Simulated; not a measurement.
## ¹³⁵Ba NMR of the central transition in BaCeO3

Cell: an entry of the Crystallography Open Database (COD) whose atoms were relaxed with PBE, the cell held.

```cif
data_BaCeO3
_symmetry_space_group_name_H-M 'R-3c:H'
_symmetry_Int_Tables_number 167
_cell_length_a 6.2618
_cell_length_b 6.2618
_cell_length_c 15.3000
_cell_angle_alpha 90.000
_cell_angle_beta 90.000
_cell_angle_gamma 120.000
loop_
_atom_site_label
_atom_site_type_symbol
_atom_site_symmetry_multiplicity
_atom_site_Wyckoff_symbol
_atom_site_fract_x
_atom_site_fract_y
_atom_site_fract_z
Ba Ba 6 a 0.0000 0.0000 0.2500
Ce Ce 6 b 0.0000 0.0000 0.0000
O O 18 e 0.2391 0.3333 0.5833
```

One atom of each set is listed; the run and its k-mesh use a cell of 10 atoms with edges of 6.25, 6.25, 6.25 Å.

Level of theory: DFT, PBE, plane waves and PAW, scalar-relativistic, 420 eV cutoff, Γ-centred 4×4×4 k-points, Fermi–Dirac smearing 0.02 eV.

¹³⁵Ba has I = 3/2 and Q = 153.0 mb (Pyykkö 2018); at 21.1 T its Larmor frequency is ν₀ = 89.8 MHz (from the bare nuclear moment; shielding lowers the observed one by a per cent or two). Only the quadrupole interaction is simulated: positions count from each site's isotropic chemical shift, and shift anisotropy, dipolar and J coupling are left out.

**Question.** What does the ¹³⁵Ba spectrum (static powder) show for each site?

**Answer.** 

```
site                        first shell  C_Q (MHz)     η  P_Q (MHz)  δ_QIS (ppm)  breadth (kHz)
  Ba  3 O at 2.68 Å; also 6 O at 3.16 Å       34.0  0.00       34.0        -3572           1672
```

δ_QIS = −(ν_Q²/30ν₀²)[I(I+1) − 3/4](1 + η²/3) × 10⁶ ppm with ν_Q = 3|C_Q|/[2I(2I−1)]; it falls as 1/B₀² in ppm, and the breadth as 1/B₀ in kHz.

An axis of threefold or higher order runs through Ba, so V_zz lies along it and η is zero.

With ν_Q/ν₀ up to 0.19, terms beyond second order are no longer negligible.

Without spin–orbit coupling (the program notes it for Ba) the gradients can shift by some per cent, and by up to a factor of two, as the program warns.

Time and hardware: the run behind this (10 atoms in its input) took 41 s (wall time) on one thread of Intel Xeon Platinum 8488C (Sapphire Rapids). Command: `dft run input.yaml --threads 1 --pin off --max-ram 3072MiB --backend cpu --events-out ev --progress --plain --runs-dir out`. The host was shared with other jobs. The program was a development build.
